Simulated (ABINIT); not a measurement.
**TePtSe: single point with PBEsol**

The system is TePtSe.

```
Pt Te Se
1.0
     3.90767    0.00000    0.00000
    -1.95383    3.38414    0.00000
     0.00000    0.00000    5.34241
Pt Te Se
1 1 1
Direct
  0.33333 0.66667 0.99249
  0.00000 0.00000 0.25261
  0.66667 0.33333 0.75490
```

The cell comes from a database or a generator and needn't be the stable form of this composition.

- Program: ABINIT 10.8.3 (patched build)
- Task: single point
- Functional: PBEsol
- Potentials or basis: PseudoDojo NC SR PBEsol v0.4.1 standard
- Cutoff: 1170 eV
- k mesh: 8 × 8 × 5
- Occupations: fermi-dirac, width 0.05 eV
- Spin: no spin polarisation

```json
{
 "Pressure": "-2.2 GPa",
 "Largest force": "0.181 eV/Å",
 "Band gap on the k mesh": "none (metal or under the smearing width)",
 "Valence electrons inside the program's atomic spheres": "Pt 14.48; Te 11.91; Se 13.17"
}
```

Forces in eV/Å, atoms in the order of the input:
```
Pt   0.000  0.000 -0.181
Te   0.000  0.000  0.066
Se   0.000  0.000  0.115
```

Stress tensor (GPa, compression positive):
```
-1.87  0.00  0.00
 0.00 -1.87  0.00
 0.00  0.00 -2.90
```

Levels at points of the mesh, in eV from the Fermi level:
| k point | band 22 | band 23 | band 24 | band 25 | band 26 | band 27 | band 28 | band 29 |
| --- | --- | --- | --- | --- | --- | --- | --- | --- |
| (0.00, 0.00, 0.00) | -2.54 | -0.73 | -0.73 | 0.72 | 1.45 | 1.45 | 2.98 | 4.32 |
| (0.50, 0.00, 0.00) | -3.34 | -3.18 | -3.13 | -2.82 | 0.43 | 2.25 | 4.07 | 5.39 |

Wall time 6.2 min on 1 thread of Arm Neoverse V2, on a shared host, peak memory 0.2 GiB.

The run has no spin-orbit coupling, so splittings on Pt, Te are missing.
